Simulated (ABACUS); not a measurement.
**Cu3N in ABACUS: the effect of basis**

Crystal: Cu3N.

```
Cu N
1.0
     3.72928    0.00000    0.00000
     0.00000    3.72928    0.00000
     0.00000    0.00000    3.72928
Cu N
3 1
Direct
  0.00000 0.00000 0.50000
  0.00000 0.50000 0.00000
  0.50000 0.00000 0.00000
  0.00000 0.00000 0.00000
```

The cell isn't the ideal one: volume scaled by 0.94.

Alike in all runs:

```yaml
Program: ABACUS 3.10.1
Task: equation of state
Functional: PBE
Potentials_or_basis: PseudoDojo NC SR 0.4.1 PBE standard
k_mesh: 5 × 5 × 5
Occupations: fermi-dirac, width 0.05 eV
Spin: no spin polarisation
```

```csv
basis,cutoff,gap on the mesh (eV),pressure (GPa)
DZP,1361 eV,1.56,12.1
TZDP,1361 eV,1.42,11.4
pw,1252 eV,?,?
```

Problem. What does the run with basis pw give?

Solution. gap on the mesh 1.40 eV; pressure 10.8 GPa.

Caveats: an odd mesh through Γ misses points on the zone boundary, where band edges often lie; the atomic orbitals were generated for these runs and aren't a published set (some runs); the basis of atomic orbitals isn't converged, which shifts pressures, moduli and gaps (some runs).

Cost: 3 timed runs behind this (PBE equation of state; inputs of 4 atoms) took 33 to 54 s of wall time each, on 4 MPI ranks of AMD EPYC 7571. Launch command: `OMP_NUM_THREADS=1 mpirun -np 4 abacus > log`. The hosts were shared, so the times are rough.
